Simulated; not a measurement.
# CeSb (Fm-3m): further runs

One crystal, CeSb, is run at these levels: PBEsol+U; tasks: band structure.

Everything below comes from runs of the program. Logs are shortened: lines on timing, memory, paths and dates and some standing lists are left out, and cuts for length are marked.

**1. Starting point**

Symmetry: Fm-3m, No. 225, cubic system. The conventional cell has a = 6.399 Å, b = 6.399 Å, c = 6.399 Å, α = 90.00°, β = 90.00°, γ = 90.00°. Ce (site symmetry m-3m) is surrounded by 6 Sb at 3.20 Å. Sb (site symmetry m-3m) is surrounded by 6 Ce at 3.20 Å.

**2. Band structure, PBEsol+U, collinear spin, ferromagnetic start**

Input file input.yaml:

```yaml
crystal:
  lattice:
    - [0.0, 3.1995, 3.1995]
    - [3.1995, 0.0, 3.1995]
    - [3.1995, 3.1995, 0.0]
  atoms:
    - { symbol: Ce, position: [0.0, 0.0, 0.0], spin: 1.0 }
    - { symbol: Sb, position: [0.5, 0.5, 0.5] }
hamiltonian:
  xc: pbesol
  pseudopotentials: { kind: paw }
  hubbard: { sites: [{ species: Ce, l: f, u_eff: 1.0 }] }
magnetization:
  spin_polarized: true
kpoints:
  mp_grid: { grid: [7, 7, 7] }
  band_path:
    path:
      - [[0.0, 0.0, 0.0], [0.5, 0.0, 0.5], [0.5, 0.25, 0.75], [0.375, 0.375, 0.75], [0.0, 0.0, 0.0], [0.5, 0.5, 0.5], [0.625, 0.25, 0.625], [0.5, 0.25, 0.75], [0.5, 0.5, 0.5], [0.375, 0.375, 0.75]]
      - [[0.625, 0.25, 0.625], [0.5, 0.0, 0.5]]
    npoints: 14
scf:
  occupations: { method: fermi_dirac, width: 0.05 }
  n_extra_bands: 6
output:
  forces: true
  stress: true
  eigenvalues: true
  fatbands: false
  write_density: true
  write_potential: true
  elf: true
  volumetric_format: npy
```

Potentials or basis: built-in PAW.

Run with:

```bash
$ dft run input.yaml --threads 2 --pin off --max-ram 5632MiB --backend cpu --events-out ev --progress --plain --runs-dir out
```

Standard output:

```text
Warning: RAYON_NUM_THREADS=2 ignored (pool sized by the plan → 2); use --threads N
Ce: projections on atomic orbitals take those of the free atom [Kr 4d10] 4f1 5s2 5p6 5d1 6s2, of charge +0.00 (hamiltonian.pseudopotentials.projection_atoms); the dataset's partial waves leave at most 1.4e-5 of an orbital's norm unspanned inside its sphere
Sb: projections on atomic orbitals take those of the free atom [Kr] 4d10 5s2 5p3, of charge +0.00 (hamiltonian.pseudopotentials.projection_atoms); the dataset's partial waves leave at most 3.6e-6 of an orbital's norm unspanned inside its sphere
scf.n_extra_bands = 6 over 14 filled bands (N_el = 27.0): the run solves 20 bands
Engine: dft, aarch64-unknown-linux-gnu
Pseudopotentials: kind: paw
Pseudopotential: Ce, paw, valence charge 12, recommended cutoff 420 eV (normal), Ce.paw
Pseudopotential: Sb, paw, valence charge 15, recommended cutoff 420 eV (normal), Sb.paw
Functional definition: PBEsol
  exchange = pbesol_x
  correlation = pbesol_c
Crystal: 2 atoms, lattice volume = 65.505 Å³
Basis set: ecut = 420 eV, 1243 PW (Γ), exchange–correlation on 64×64×64 points (8 copies of the dense FFT grid, shifted against one another)
Bands: 20, of which v1, the nominal top of the filled ones, is band 14 counted from 1 (13 counted from 0)
Symmetry: 48 space group operations
Space group: Fm-3m (ITA 225), of the structure as read, at distance tolerance 4.0e-5 Å
Magnetic group: BNS 225.116 (UNI 1618), of the structure as read, at distance tolerance 4.0e-5 Å
k-points: 20 of 343
Non-local potential: Ce, projectors of the file, l = 0: 3, l = 1: 2, l = 2: 2, l = 3: 3
Non-local potential: Sb, projectors of the file, l = 0: 2, l = 1: 2, l = 2: 2, l = 3: 2
PAW form: soft (Blöchl's): semilocal exchange-correlation on the pseudo side does not see the compensation charge
PAW frozen core: Ce, regenerated for the run's functional, and the local potential with it (the file was generated under x = pbe(κ = 0.804, μ = 0.2195149727645171), c = pbe(β = 0.06672455060314922))
PAW frozen core: Sb, regenerated for the run's functional, and the local potential with it (the file was generated under x = pbe(κ = 0.804, μ = 0.2195149727645171), c = pbe(β = 0.06672455060314922))
PAW one-centre angular grid: Ce, 590 points (default); XC on 64 Gauss nodes
PAW one-centre angular grid: Sb, 590 points (default); XC on 64 Gauss nodes
Initial density: superposition of atomic densities (chi_scale 0.1, normalization cell, long waves kept (reshape's long-wave potential 0.00 eV rms))
Starting moments: Σ|m| = 1 μB on 1 of 2 sites
Initial wavefunctions: pseudopotential atomic-orbital guess
Functional: x = pbesol(κ = 0.804, μ = 0.12345679012345678), c = pbesol(β = 0.046)
SCF iter   1: F=—  HF=-12897.126988 eV  |F-HF|=—  |Δ(HF+E_count)|=         —  Δρ=8.49e-2 (↑8.49e-2 ↓8.00e-2)  dr2=1.04e1  dr2_m=1.77e-1  M=0.204 μB ∫|m|=0.240 μB  β_m=0.30  ethr=3.10e-3  ⟨swp⟩=6.0  Hψ=3953  notcnv=0
preconditioner: auto → Kerker (q_TF=auto, 2.354 Å⁻¹)  [metal: Δε(μ)=0.096 eV  Ē_g=6.031 eV  σ=0.050 eV  W_gap=0.45  n_scr=14 (ndim 8)  ℏωp=13.8 eV  f_vac=0.001  D(μ)=1.02/eV (n_scr^D=0)]
spin=Collinear: Kerker preconditioning applied to the charge; magnetization (m = ρ↑ − ρ↓) channel mixes plain (no charge-response kernel on spin).
SCF iter   2: F=—  HF=-12894.649614 eV  |F-HF|=—  |Δ(HF+E_count)|=    2.48e0  Δρ=5.14e-2 (↑3.63e-2 ↓5.14e-2)  dr2=2.01e0  dr2_m=8.70e-2  M=0.374 μB ∫|m|=0.414 μB  β_m=0.30  ethr=3.10e-3  ⟨swp⟩=4.0  Hψ=2358  notcnv=0  defer=4
SCF iter   3: F=—  HF=-12894.725888 eV  |F-HF|=—  |Δ(HF+E_count)|=   7.63e-2  Δρ=7.91e-2 (↑7.91e-2 ↓1.89e-2)  dr2=5.17e0  dr2_m=1.01e0  M=1.000 μB ∫|m|=1.108 μB  β_m=1.00  ethr=3.10e-3  ⟨swp⟩=3.1  Hψ=2649  notcnv=0
SCF iter   4: F=—  HF=-12894.174250 eV  |F-HF|=—  |Δ(HF+E_count)|=   5.52e-1  Δρ=2.49e-2 (↑2.49e-2 ↓1.28e-2)  dr2=1.39e-1  dr2_m=8.99e-2  M=0.745 μB ∫|m|=0.808 μB  β_m=0.30  ethr=3.10e-3  ⟨swp⟩=2.6  Hψ=1787  notcnv=0
SCF iter   5: F=—  HF=-12894.981908 eV  |F-HF|=—  |Δ(HF+E_count)|=   8.08e-1  Δρ=6.64e-2 (↑6.64e-2 ↓1.60e-2)  dr2=4.51e0  dr2_m=4.24e-1  M=0.205 μB ∫|m|=0.242 μB  β_m=0.30  ethr=5.16e-4  ⟨swp⟩=3.8  Hψ=2825  notcnv=0
SCF iter   6: F=—  HF=-12894.427928 eV  |F-HF|=—  |Δ(HF+E_count)|=   5.54e-1  Δρ=2.15e-2 (↑1.60e-2 ↓2.15e-2)  dr2=7.48e-1  dr2_m=6.52e-2  M=0.486 μB ∫|m|=0.522 μB  β_m=1.00  ethr=5.16e-4  ⟨swp⟩=3.9  Hψ=2233  notcnv=0
SCF iter   7: F=—  HF=-12894.369089 eV  |F-HF|=—  |Δ(HF+E_count)|=   5.88e-2  Δρ=1.77e-2 (↑1.77e-2 ↓1.08e-2)  dr2=3.07e-2  dr2_m=1.22e-1  M=0.767 μB ∫|m|=0.812 μB  β_m=1.00  ethr=5.16e-4  ⟨swp⟩=3.3  Hψ=1855  notcnv=0
SCF iter   8: F=—  HF=-12894.354575 eV  |F-HF|=—  |Δ(HF+E_count)|=   1.45e-2  Δρ=3.36e-3 (↑3.36e-3 ↓1.33e-3)  dr2=7.67e-3  dr2_m=1.91e-3  M=0.790 μB ∫|m|=0.847 μB  β_m=1.00  ethr=1.14e-4  ⟨swp⟩=2.0  Hψ=1565  notcnv=0
SCF iter   9: F=—  HF=-12894.374494 eV  |F-HF|=—  |Δ(HF+E_count)|=   1.99e-2  Δρ=5.15e-3 (↑5.15e-3 ↓9.81e-4)  dr2=2.39e-2  dr2_m=3.17e-3  M=0.831 μB ∫|m|=0.894 μB  β_m=1.00  ethr=2.84e-5  ⟨swp⟩=2.0  Hψ=983  notcnv=0
SCF iter  10: F=—  HF=-12894.384500 eV  |F-HF|=—  |Δ(HF+E_count)|=   1.00e-2  Δρ=2.47e-3 (↑2.47e-3 ↓8.31e-4)  dr2=2.09e-3  dr2_m=1.48e-3  M=0.794 μB ∫|m|=0.859 μB  β_m=0.30  ethr=2.84e-5  ⟨swp⟩=2.6  Hψ=1655  notcnv=0
SCF iter  11: F=—  HF=-12894.397825 eV  |F-HF|=—  |Δ(HF+E_count)|=   1.33e-2  Δρ=3.20e-3 (↑3.20e-3 ↓6.84e-4)  dr2=4.80e-3  dr2_m=2.03e-3  M=0.834 μB ∫|m|=0.901 μB  β_m=1.00  ethr=7.74e-6  ⟨swp⟩=2.2  Hψ=1326  notcnv=0
SCF iter  12: F=—  HF=-12894.409219 eV  |F-HF|=—  |Δ(HF+E_count)|=   1.14e-2  Δρ=5.72e-3 (↑5.72e-3 ↓1.01e-3)  dr2=2.57e-2  dr2_m=3.67e-3  M=0.868 μB ∫|m|=0.940 μB  β_m=1.00  ethr=7.74e-6  ⟨swp⟩=1.6  Hψ=893  notcnv=0
SCF iter  13: F=—  HF=-12894.429535 eV  |F-HF|=—  |Δ(HF+E_count)|=   2.03e-2  Δρ=7.85e-3 (↑7.85e-3 ↓2.27e-3)  dr2=4.52e-2  dr2_m=5.44e-3  M=0.889 μB ∫|m|=0.964 μB  β_m=1.00  ethr=7.74e-6  ⟨swp⟩=2.4  Hψ=1347  notcnv=0
[... 21 lines left out ...]
SCF 1 converged in 31 iterations: F = -12894.595194 eV  dr2 = 2.05e-9
Symmetry: 8 space group operations
k-points: 52 of 343
Initial density: read from a saved state, or passed on in memory by an earlier SCF of this step, an earlier step, the calling program or the single point that the run made first
Starting moments: Σ|m| = 1 μB on 1 of 2 sites; this step starts from the density that it was given
Initial wavefunctions: those read from a saved state, or passed on in memory by an earlier step or the calling program
iter 1 solved again at ethr=7.58e-12 eV; its pass at ethr=3.70e-6 eV (dr2=2.05e-9 eV) is discarded
SCF iter   1: F=—  HF=-12894.595194 eV  |F-HF|=—  |Δ(HF+E_count)|=         —  Δρ=1.18e-6 (↑1.18e-6 ↓4.64e-7)  dr2=2.05e-9  dr2_m=8.97e-11  M=0.951 μB ∫|m|=1.025 μB  ethr=7.58e-12  ⟨swp⟩=1.0  Hψ=12733  notcnv=0
preconditioner: auto → Kerker (q_TF=auto, 2.354 Å⁻¹)  [metal: Δε(μ)=0.058 eV  Ē_g=9.999 eV  σ=0.050 eV  W_gap=0.27  n_scr=14 (ndim 8)  ℏωp=17.8 eV  f_vac=0.002  D(μ)=1.31/eV (n_scr^D=8)]
spin=Collinear: Kerker preconditioning applied to the charge; magnetization (m = ρ↑ − ρ↓) channel mixes plain (no charge-response kernel on spin).
SCF iter   2: F=—  HF=-12894.604522 eV  |F-HF|=—  |Δ(HF+E_count)|=   9.33e-3  Δρ=7.71e-3 (↑7.71e-3 ↓1.23e-3)  dr2=6.17e-2  dr2_m=6.97e-3  M=0.924 μB ∫|m|=0.984 μB  ethr=3.70e-6  ⟨swp⟩=1.3  Hψ=13353  notcnv=0
SCF iter   3: F=—  HF=-12894.595604 eV  |F-HF|=—  |Δ(HF+E_count)|=   8.92e-3  Δρ=1.29e-3 (↑1.29e-3 ↓5.53e-4)  dr2=2.49e-3  dr2_m=9.88e-5  M=0.959 μB ∫|m|=1.037 μB  ethr=3.70e-6  ⟨swp⟩=1.9  Hψ=7508  notcnv=0
SCF iter   4: F=—  HF=-12894.595228 eV  |F-HF|=—  |Δ(HF+E_count)|=   3.76e-4  Δρ=1.27e-4 (↑1.27e-4 ↓1.19e-5)  dr2=1.31e-5  dr2_m=2.55e-6  M=0.950 μB ∫|m|=1.025 μB  ethr=3.70e-6  ⟨swp⟩=1.0  Hψ=5544  notcnv=0
an SCF along what the orbitals of the run's state read of its open shells (or to have them read: on a GPU, or by another smearing), with 40 of the crystal's symmetry operations given up (52 k-points in place of 20), reached no lower state that the run goes on to. This is no proof of a minimum
NSCF: frozen V_eff on 142 k-points
SCF converged after 31 iterations
Magnetization: 0.9509 μB (13.9755 up, 13.0245 down)
Absolute magnetization: 1.0088 μB (∫|ρ↑−ρ↓|, with the PAW one-centre terms)
Spin contamination: 0.0080 ħ² per cell (⟨S²⟩ above its minimum at these occupations)
Per-site moments (μB) at R_I (Å): [(0.9324930171168251, 1.3197937499999999), (-0.01952138196049229, 1.3197937499999999)]
Free energy (F): -12894.595194 eV
Harris-Foulkes:  -12894.595194 eV  (|F-HF|=1.80e-9)
Internal energy: -12894.582841 eV  (E = F + TS)
E sigma→0 (E₀):  -12894.589017 eV
Entropy (-TS):   -0.012353 eV (-6.177 meV/atom)
Fermi energy:    10.416846 eV
--- Per-component energies (eV) ---
  E_band       = -197.344853
  E_kinetic    = 575.056417
  E_local      = -2115.684158  (includes V_loc(G=0)·N_el)
  E_nonlocal   = 330.651100
  E_hartree    = 909.636868
  E_xc         = -357.422683
  E_vxc        = -341.505604  (∫ρ·V_xc dr)
  E_hubbard    = 0.150488  (on-site DFT+U / exact-exchange correction)
  E_vhub       = -0.267052  (the Hubbard potential's part of the band-sum identity)
  E_paw        = -9892.587664  (= ΣΔE_a)
  E_vpaw       = -464.868826  (= ΣTr[D̂ρ^β])
  E_aug_tail   = -0.000002  (compensation charges beyond the density's cutoff)
  E_ewald      = -2344.941360
  E_core_change = 0.558153  (= ΣΔE_core)
  E_smearing   = -0.012353  (= −TS)
  E_closure    = 0.000000  (closes the sum)
  Σ components = -12894.595194   (vs F -12894.595194, Δ=0.00e0)
--- Forces (eV/Å), atoms counted from 1 ---
  atom   1  Ce    -0.00000000    -0.00000000     0.00000000
  atom   2  Sb     0.00000000     0.00000000     0.00000000
  max |Σ_I F_I| component: 7.35e-29 eV/Å
--- Stress (GPa, compression-positive) ---
       -1.057113       0.000000      -0.000000
        0.000000      -1.057113      -0.000000
       -0.000000       0.000000      -1.057113
  P = ⅓ Tr σ = -1.0571 GPa (-10.571 kbar)
--- Band table (eV; the first three rows and the last of 40) ---
  k-point 0 ↑: bands = ["-24.2435", "-17.4213", "-17.4213", "-17.3897", "-17.3897", "-17.3897", "-6.9432", "-6.9432", "-6.9432", "1.0902", "10.1300", "10.1797", "10.1797", "10.1797", "11.3738", "11.3738", "11.3738", "11.6788", "11.6788", "11.6788"]
  k-point 1 ↑: bands = ["-24.2405", "-17.4219", "-17.4219", "-17.3896", "-17.3894", "-17.3894", "-7.0046", "-6.9437", "-6.9437", "1.3121", "9.3441", "9.7258", "9.7258", "10.1422", "11.2505", "11.3895", "11.3895", "11.5893", "11.5893", "11.6803"]
  k-point 2 ↑: bands = ["-24.2337", "-17.4230", "-17.4230", "-17.3894", "-17.3885", "-17.3885", "-7.1365", "-6.9447", "-6.9447", "1.8636", "7.9212", "8.9970", "8.9970", "10.1883", "11.2090", "11.3522", "11.3522", "11.5204", "11.5204", "11.6837"]
  k-point 19 ↓: bands = ["-23.7943", "-17.4261", "-17.4199", "-17.3927", "-17.3917", "-17.3900", "-6.7939", "-6.7926", "-6.6915", "2.0743", "8.1662", "8.6902", "8.8914", "11.5217", "11.7135", "11.8657", "11.8731", "11.8820", "12.0466", "12.7221"]
Occupation matrices written to <dir>
```

Wall time 22 s (2 threads of Arm Neoverse V2, shared host); peak memory 0.66 GiB.

What came out:

```yaml
Free_energy: -12894.5952 eV
Pressure: -1.1 GPa
Band_gap_on_the_k_mesh: none (metal or under the smearing width)
Net_moment: 0.95 μB per cell
Absolute_moment: 1.01 μB per cell
Site_moments: Ce +0.93; Sb -0.02 μB
```

Levels at the corners of the path, in eV from the Fermi level:
Spin up:
```csv
point,band 11,band 12,band 13,band 14,band 15,band 16,band 17,band 18
Γ,-0.29,-0.24,-0.24,-0.24,0.96,0.96,0.96,1.26
X,-1.87,-0.61,-0.59,-0.59,-0.10,0.87,1.00,1.00
W,-2.05,-1.74,-1.74,-0.10,0.78,0.78,0.93,1.07
K,-2.19,-1.85,-1.27,-0.11,0.51,0.85,0.94,1.00
Γ,-0.29,-0.24,-0.24,-0.24,0.96,0.96,0.96,1.26
L,-3.63,-1.91,-1.91,-0.17,0.83,0.91,0.91,1.10
U,-2.19,-1.85,-1.27,-0.11,0.51,0.85,0.94,1.00
W,-2.05,-1.74,-1.74,-0.10,0.78,0.78,0.93,1.07
L,-3.63,-1.91,-1.91,-0.17,0.83,0.91,0.91,1.10
K,-2.19,-1.85,-1.27,-0.11,0.51,0.85,0.94,1.00
U,-2.19,-1.85,-1.27,-0.11,0.51,0.85,0.94,1.00
X,-1.87,-0.61,-0.59,-0.59,-0.10,0.87,1.00,1.00
```
Spin down:
```tsv
point	band 9	band 10	band 11	band 12	band 13	band 14	band 15	band 16	band 17	band 18
Γ	-17.03	-9.32	-0.03	-0.03	-0.03	1.13	1.13	1.13	1.62	1.62
X	-17.13	-8.67	-1.82	-0.50	-0.50	-0.46	1.40	1.46	1.47	1.47
W	-17.14	-8.37	-2.04	-1.67	-1.67	1.22	1.22	1.46	1.46	1.46
K	-17.09	-8.39	-2.14	-1.79	-1.25	0.76	1.37	1.44	1.46	1.46
Γ	-17.03	-9.32	-0.03	-0.03	-0.03	1.13	1.13	1.13	1.62	1.62
L	-17.03	-7.91	-3.58	-1.90	-1.90	1.26	1.40	1.40	1.49	1.49
U	-17.09	-8.39	-2.14	-1.79	-1.25	0.76	1.37	1.44	1.46	1.46
W	-17.14	-8.37	-2.04	-1.67	-1.67	1.22	1.22	1.46	1.46	1.46
L	-17.03	-7.91	-3.58	-1.90	-1.90	1.26	1.40	1.40	1.49	1.49
K	-17.09	-8.39	-2.14	-1.79	-1.25	0.76	1.37	1.44	1.46	1.46
U	-17.09	-8.39	-2.14	-1.79	-1.25	0.76	1.37	1.44	1.46	1.46
X	-17.13	-8.67	-1.82	-0.50	-0.50	-0.46	1.40	1.46	1.47	1.47
```

Eigenvalues of the final occupation matrices:
| site | spin | trace | eigenvalues |
| --- | --- | --- | --- |
| site 1 | 1 | 1.05 | 0.01 0.01 0.01 0.03 0.03 0.03 0.91 |
| site 1 | 2 | 0.09 | 0.00 0.01 0.01 0.01 0.02 0.02 0.02 |

Caveat: the magnetic or orbital state may not be the lowest; spin-orbit coupling is left out, which moves the levels of the heavy elements; the PAW data sets come from PBE, with cores solved anew for the run's functional, which leaves a small shift of forces and pressure. The state reached can hang on the start; a lower one may exist.

**3. Band structure, PBEsol+U, collinear spin, ferromagnetic start**

input.yaml: that of step 2 with these lines changed.

```diff
@@ -11,3 +11,3 @@
   pseudopotentials: { kind: paw }
-  hubbard: { sites: [{ species: Ce, l: f, u_eff: 1.0 }] }
+  hubbard: { sites: [{ species: Ce, l: f, u_eff: 2.0 }] }
 magnetization:
```

Potentials or basis: built-in PAW.

Run with:

```bash
$ dft run input.yaml --threads 2 --pin off --max-ram 5632MiB --backend cpu --events-out ev --progress --plain --runs-dir out
```

Run time: 53 s. Hardware: 2 threads of Arm Neoverse V2, shared host; peak memory 0.93 GiB.

Results (log left out):

- Free energy: -12894.4936 eV
- Pressure: -1.1 GPa
- Band gap on the k mesh: none (metal or under the smearing width)
- Net moment: 0.96 μB per cell
- Absolute moment: 1.05 μB per cell
- Site moments: Ce +0.96; Sb -0.03 μB

Stress tensor (GPa, compression positive):
```
-1.07  0.07 -0.07
 0.07 -1.07  0.07
-0.07  0.07 -1.07
```

Levels at the corners of the path, in eV from the Fermi level:
Spin up:
```
point  band 11  band 12  band 13  band 14  band 15  band 16  band 17  band 18
    Γ    -1.25     0.05     0.05     0.99     1.02     1.02     1.19     1.54
    X    -1.81    -1.01    -0.55    -0.44    -0.10     1.32     1.42     1.53
    W    -1.99    -1.68    -1.68    -0.75     1.17     1.29     1.41     1.45
    K    -2.13    -1.78    -1.27    -0.66     0.77     1.31     1.39     1.42
    Γ    -1.25     0.05     0.05     0.99     1.02     1.02     1.19     1.54
    L    -3.57    -1.86    -1.85    -0.73     1.22     1.37     1.40     1.52
    U    -2.13    -1.79    -1.20    -0.76     0.79     1.32     1.41     1.52
    W    -1.99    -1.68    -1.68    -0.75     1.17     1.29     1.41     1.45
    L    -3.57    -1.86    -1.85    -0.73     1.22     1.37     1.40     1.52
    K    -2.13    -1.78    -1.27    -0.66     0.77     1.31     1.39     1.42
    U    -2.13    -1.79    -1.20    -0.76     0.79     1.32     1.41     1.52
    X    -1.81    -1.01    -0.55    -0.44    -0.10     1.32     1.42     1.53
```
Spin down:
```csv
point,band 10,band 11,band 12,band 13,band 14,band 15,band 16,band 17
Γ,-9.27,0.15,0.15,0.30,1.07,1.07,1.18,1.73
X,-8.61,-1.77,-0.47,-0.40,-0.40,1.85,1.92,1.93
W,-8.31,-1.95,-1.64,-1.64,1.55,1.63,1.88,1.93
K,-8.33,-2.09,-1.75,-1.15,0.91,1.83,1.87,1.92
Γ,-9.27,0.15,0.15,0.30,1.07,1.07,1.18,1.73
L,-7.86,-3.54,-1.82,-1.80,1.68,1.83,1.87,1.92
U,-8.33,-2.09,-1.74,-1.15,0.91,1.83,1.88,1.93
W,-8.31,-1.95,-1.64,-1.64,1.55,1.63,1.88,1.93
L,-7.86,-3.54,-1.82,-1.80,1.68,1.83,1.87,1.92
K,-8.33,-2.09,-1.75,-1.15,0.91,1.83,1.87,1.92
U,-8.33,-2.09,-1.74,-1.15,0.91,1.83,1.88,1.93
X,-8.61,-1.77,-0.47,-0.40,-0.40,1.85,1.92,1.93
```

Eigenvalues of the final occupation matrices:
```
  site  spin  trace                         eigenvalues
site 1     1   1.03  0.00 0.01 0.01 0.01 0.02 0.02 0.96
site 1     2   0.07  0.00 0.01 0.01 0.01 0.01 0.02 0.02
```

Caveat: the magnetic or orbital state may not be the lowest; spin-orbit coupling is left out, which moves the levels of the heavy elements; the PAW data sets come from PBE, with cores solved anew for the run's functional, which leaves a small shift of forces and pressure.
